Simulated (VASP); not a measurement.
Write the native input for VASP 6.6.1 that does the following.

| Item | Value |
| --- | --- |
| Task | band structure |
| Functional | PBE |
| Potentials or basis | VASP PAW PBE potentials, release 54 (Sn_d, Sr_sv, O) |
| Cutoff | 520 eV |
| k mesh | 5 × 5 × 5 |
| Occupations | fermi-dirac, width 0.05 eV |
| Spin | no spin polarisation |
| Further INCAR settings | ALGO = Normal; EDIFF = 1e-06; NBANDS = 33 |

The system is Sr3SnO.

```
Sn Sr O
1.0
     5.12000    0.00000    0.00000
     0.00000    5.12000    0.00000
     0.00000    0.00000    5.12000
Sn Sr O
1 3 1
Cartesian
  0.0000 0.0000 0.0000
  2.5600 2.5600 0.0000
  2.5600 0.0000 2.5600
  0.0000 2.5600 2.5600
  2.5600 2.5600 2.5600
```

These files were run (other wordings do the same):

POSCAR

```
Sr3SnO
1.0
    5.1200000000      0.0000000000      0.0000000000
    0.0000000000      5.1200000000      0.0000000000
    0.0000000000      0.0000000000      5.1200000000
Sn Sr O
1 3 1
Direct
    0.0000000000      0.0000000000      0.0000000000
    0.5000000000      0.5000000000      0.0000000000
    0.5000000000      0.0000000000      0.5000000000
    0.0000000000      0.5000000000      0.5000000000
    0.5000000000      0.5000000000      0.5000000000
```

INCAR.step1

```
SYSTEM = Sr3SnO
PREC = Accurate
ENCUT = 520
EDIFF = 1E-6
ISMEAR = -1
SIGMA = 0.05
LREAL = .False.
LASPH = .True.
NELM = 60
ALGO = Normal
ISIF = 2
LWAVE = .False.
LCHARG = .True.
GGA = PE
NBANDS = 33
```

KPOINTS.step1

```
regular mesh
0
Gamma
  5 5 5
  0 0 0
```

INCAR.step2

```
SYSTEM = Sr3SnO
PREC = Accurate
ENCUT = 520
EDIFF = 1E-6
ISMEAR = 0
SIGMA = 0.05
LREAL = .False.
LASPH = .True.
NELM = 60
ALGO = Normal
ISIF = 2
LWAVE = .False.
LCHARG = .False.
GGA = PE
NBANDS = 33
ICHARG = 11
```

KPOINTS.step2

```
path GXMGRX,MR
15
line-mode
reciprocal
 0.0000000000  0.0000000000  0.0000000000  G
 0.0000000000  0.5000000000  0.0000000000  X

 0.0000000000  0.5000000000  0.0000000000  X
 0.5000000000  0.5000000000  0.0000000000  M

 0.5000000000  0.5000000000  0.0000000000  M
 0.0000000000  0.0000000000  0.0000000000  G

 0.0000000000  0.0000000000  0.0000000000  G
 0.5000000000  0.5000000000  0.5000000000  R

 0.5000000000  0.5000000000  0.5000000000  R
 0.0000000000  0.5000000000  0.0000000000  X

 0.5000000000  0.5000000000  0.0000000000  M
 0.5000000000  0.5000000000  0.5000000000  R
```

Potentials or basis: VASP PAW PBE potentials, release 54 (Sn_d, Sr_sv, O).

Command:

```bash
$ cat potpaw_PBE.54/Sn_d/POTCAR potpaw_PBE.54/Sr_sv/POTCAR potpaw_PBE.54/O/POTCAR > POTCAR
$ cp INCAR.step1 INCAR
$ cp KPOINTS.step1 KPOINTS
$ mpirun -np 1 vasp_std > vasp.out
$ cp INCAR.step2 INCAR
$ cp KPOINTS.step2 KPOINTS
$ mpirun -np 1 vasp_std > vasp.out
```

It gave:

| Property | Result |
| --- | --- |
| Band gap along the path | none (metal or under the smearing width) |

Caveat: the log is that of the step along the path at fixed density, whose energy, stress, charges and moments have no meaning; spin-orbit coupling is left out, which moves the levels of the heavy elements.

Run time: 4.1 min on 1 thread of Intel(R) Xeon(R) Platinum 8488C (Sapphire Rapids), on a shared host, peak memory 0.49 GiB.
